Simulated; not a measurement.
Where the states of GaFe$_{3}$ lie

```yaml
crystal:
  lattice:
    - [3.70100, 0.00000, 0.00000]
    - [0.00000, 3.70100, 0.00000]
    - [0.00000, 0.00000, 3.70100]
  atoms:
    - { symbol: Ga, position: [0.00000, 0.00000, 0.00000] }
    - { symbol: Fe, position: [0.00000, 0.50000, 0.50000] }
    - { symbol: Fe, position: [0.50000, 0.00000, 0.50000] }
    - { symbol: Fe, position: [0.50000, 0.50000, 0.00000] }
```

The geometry is COD entry 1525230, unchecked; take it as a test cell.

Other magnetic orders may lie lower; this is the state that the run reached.

Computed with DFT, PBE, all-electron LAPW, scalar-relativistic.

The runs use a Γ-centred 9×9×9 k mesh, Fermi–Dirac smearing of 0.03 eV, basis error target 1 meV/atom, spin-polarised from start moments Fe2 3, Fe3 3, Fe4 3 μB, ending with a cell moment of 7.04 μB.

(1) Which of the resolved shells contributes most within 0.3 eV of the Fermi level?

(2) Where is the centre of the filled Fe 3d states between -14 eV and the top of the filled states?

(3) Tabulate the density of states.

Results:

(1) Fe 3d, with 82 % of all states there; Ga 4p follows with 10 %.

(2) -2.06 eV from the Fermi level.

(3) States per eV and cell, averaged over 0.6 eV, from -10.0 to 6.6 eV, with energies (bin centres) from the Fermi level; empty bins are left out. The partial columns, the largest 4 alone, are projections on Löwdin-orthogonalised atomic shells (those that the program's projection atoms carry: the occupied ones and, for some elements, an empty d or f shell; other empty shells have no column), summed over atoms of an element and both spins. Weights on diffuse s and p shells depend on that basis and aren't pure angular character.
```csv
E (eV),spin-up,spin-down,Fe 3d,Ga 4p,Fe 4s,Ga 4s
-9.8,0.09,0.08,0.00,0.01,0.10,0.05
-9.2,0.18,0.17,0.01,0.04,0.17,0.12
-8.6,0.27,0.27,0.02,0.06,0.22,0.22
-8.0,0.44,0.42,0.05,0.09,0.27,0.43
-7.4,0.47,0.40,0.12,0.08,0.15,0.50
-6.8,0.22,0.32,0.14,0.03,0.03,0.33
-6.2,0.10,0.02,0.02,0.05,0.04,0.01
-5.6,0.37,0.20,0.10,0.23,0.19,0.03
-5.0,1.16,0.43,0.58,0.48,0.38,0.11
-4.4,1.40,0.74,1.01,0.63,0.38,0.08
-3.8,3.05,0.77,2.79,0.59,0.30,0.07
-3.2,3.42,0.72,3.41,0.46,0.18,0.04
-2.6,4.01,1.01,4.30,0.38,0.23,0.01
-2.0,4.60,2.97,6.47,0.67,0.28,0.01
-1.4,5.04,3.07,7.51,0.20,0.21,0.03
-0.8,2.46,3.09,4.84,0.17,0.19,0.11
-0.2,1.14,2.15,2.81,0.22,0.06,0.07
0.4,0.43,1.78,1.95,0.15,0.04,0.01
1.0,0.93,5.30,5.51,0.37,0.17,0.04
1.6,0.69,4.26,4.24,0.31,0.14,0.11
2.2,0.54,0.59,0.65,0.29,0.07,0.05
2.8,0.54,1.37,1.06,0.53,0.13,0.08
3.4,0.43,0.77,0.48,0.41,0.12,0.08
4.0,0.35,0.67,0.32,0.36,0.12,0.10
4.6,0.51,0.49,0.23,0.31,0.22,0.09
5.2,0.54,0.45,0.17,0.25,0.30,0.07
5.8,0.66,0.52,0.15,0.19,0.44,0.09
6.4,0.74,0.70,0.15,0.14,0.57,0.11
```

Cost: the run behind this (4 atoms in its input) needed 71 s of wall time on one thread (processor not recorded). The program was a development build.
